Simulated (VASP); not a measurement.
A run of VASP 6.6.1:

The input INCAR:

```
SYSTEM = TiBrO
PREC = Accurate
ENCUT = 520
EDIFF = 1E-6
ISMEAR = -1
SIGMA = 0.02
LREAL = .False.
LASPH = .True.
NELM = 100
ALGO = Fast
ISIF = 2
LWAVE = .False.
LCHARG = .False.
NBANDS = 34
```

File KPOINTS:

```
regular mesh
0
Gamma
  8 7 3
  0 0 0
```

File POSCAR:

```
TiBrO
1.0
    3.5776116756      0.0000000000      0.0000000000
    0.0000000000      3.8854073460      0.0000000000
    0.0000000000      0.0000000000      8.7506309095
Ti Br O
2 2 2
Direct
    0.0000000000      0.5000000000      0.1108000000
    0.5000000000      0.0000000000      0.8892000000
    0.5000000000      0.5000000000      0.3280000000
    0.0000000000      0.0000000000      0.6720000000
    0.5000000000      0.5000000000      0.9450000000
    0.0000000000      0.0000000000      0.0550000000
```

Potentials or basis: VASP PAW LDA potentials, release 64 (Ti_sv, Br, O).

Run with:

```bash
$ cat potpaw_LDA.64/Ti_sv/POTCAR potpaw_LDA.64/Br/POTCAR potpaw_LDA.64/O/POTCAR > POTCAR
$ mpirun -np 1 vasp_std > vasp.out
```

Hardware: 1 thread of Intel(R) Xeon(R) Platinum 8259CL CPU @ 2.50GHz (Skylake/Cascade Lake), on a shared host.

**Question.** Estimate the wall time of this run.

**Answer.** Wall time 5.8 min on 1 thread of Intel(R) Xeon(R) Platinum 8259CL CPU @ 2.50GHz (Skylake/Cascade Lake) (shared host), peak memory 0.29 GiB. Counts: scf iterations 30, k points 40.
